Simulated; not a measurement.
# BaIn2 (Imma), comparing deformations

Computed with DFT PBE, scalar-relativistic, plane waves, PAW. Cutoff 420 eV, Γ-centred 10×10×10 k-points, Gaussian smearing of 0.15 eV. No spin polarisation. Energies are free energies at this smearing, counted from the undisturbed cell; pressure is positive in compression.

Zero of the scan (relaxed at this level; it needn't be the usual structure):

```
Ba In
1.0
    -2.66444    4.31471    4.35134
     2.66444   -4.31471    4.35134
     2.66444    4.31471   -4.35134
Ba In
2 4
Direct
  0.70375 0.45375 0.25000
  0.29625 0.54625 0.75000
  0.72814 0.16116 0.56699
  0.27186 0.83884 0.43301
  0.09417 0.16116 0.93301
  0.90583 0.83884 0.06699
```

The cell is strained by ε times a Voigt pattern (xx, yy, zz, yz, xz, xy; engineering shear) with fractional coordinates fixed. τ = (1/V0) dE/dε comes from the stress tensor. Of each scan, only the three points used here are listed.

```csv
pattern,ε,τ (GPa)
"(0, 0, 1, 0, 0, 0)",-0.0100,-0.55
"(0, 0, 1, 0, 0, 0)",0.0000,-0.01
"(0, 0, 1, 0, 0, 0)",0.0050,0.24
"(1, -1, 0, 0, 0, 0)",-0.0200,-1.92
"(1, -1, 0, 0, 0, 0)",0.0000,-0.07
"(1, -1, 0, 0, 0, 0)",0.0100,0.88
```

Problem. Which constants do the scans give, and which deformation costs least for the same size of strain tensor?

Solution. The slope dτ/dε at zero (parabola through three points) is pᵀCp: (0, 0, 1, 0, 0, 0) gives C33 = 51 GPa; (1, -1, 0, 0, 0, 0) gives C11 + C22 − 2 C12 = 94 GPa. The size of the strain tensor, ε:ε, is ε² times 1.0, 2.0. Per unit of it the stiffnesses are 51, 47 GPa, so (1, -1, 0, 0, 0, 0) is the softest of these: at ε:ε = (1 %)² the quadratic term costs 0.49 meV/atom against 0.54 for the stiffest. These are clamped-ion values.

Forces appear on the atoms along this scan, and letting them relax would lower the energy and soften the response. In a metal these slopes depend on the k mesh and the smearing.

Cost: 10 runs of about 16 core-minutes in all, on Arm Neoverse V1 (shared hosts).